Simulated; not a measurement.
TiPbO3 under changes of volume

One of the cells (12.505 Å³/atom); the others are scaled copies at fixed shape and fractional positions:

```
Pb Ti O
1.0
     3.96905    0.00000    0.00000
     0.00000    3.96905    0.00000
     0.00000    0.00000    3.96905
Pb Ti O
1 1 3
Direct
  0.00000 0.00000 0.00000
  0.50000 0.50000 0.50000
  0.00000 0.50000 0.50000
  0.50000 0.50000 0.00000
  0.50000 0.00000 0.50000
```

Measurements of this composition are mostly on another form, of space group No. 99.

* Program: an electronic-structure code
* Functional: PBE
* Potentials or basis: built-in PAW
* Cutoff: 420 eV (not typed: the program's choice for these potentials)
* k mesh: 7 × 7 × 7
* Occupations: fermi-dirac, width 0.05 eV
* Spin: no spin polarisation

```tsv
volume (Å³/atom)	energy over the lowest point (meV/atom)	pressure (GPa)	gap on the mesh (eV)
11.755	?	?	?
12.005	10.54	7.3	1.81
12.255	2.29	3.3	1.83
12.505	0.00	-0.3	1.84
12.755	3.15	-3.6	1.85
13.005	11.07	-6.5	1.86
13.255	23.33	-9.1	1.86
```

Task: What does the run at 11.755 Å³/atom give?

Result: Energy over the lowest point 25.46 meV/atom; pressure 11.9 GPa; gap on the mesh 1.79 eV.

Worked out: A Birch-Murnaghan fit of order 3 (a polynomial in V^(-2/3)) to the other rows has its minimum at 12.48 Å³/atom with B0 = V·E''(V) = 174 GPa and B' = 4.5. It gives 25.51 meV/atom at 11.755 Å³/atom, against the run's 25.46, and -dE/dV = 11.9 GPa, against 11.9. A straight line through the other rows of the gap, of slope 0.507 eV per unit of ln V, extrapolates to 1.81 eV, against the run's 1.79.

Energies are extrapolated to zero smearing.


A mesh can miss the band edges.

Cost: 7 timed runs behind this (PBE single point; inputs of 5 atoms) took 1.4 to 2 s of wall time each (median 1.6 s), on one thread of Intel Xeon at 2.3 GHz. Launch command: `dft run input.yaml --threads 1 --pin off --max-ram 3584MiB --backend cpu --events-out ev --progress --plain --runs-dir out`. The hosts were shared with other jobs. The program was a development build.
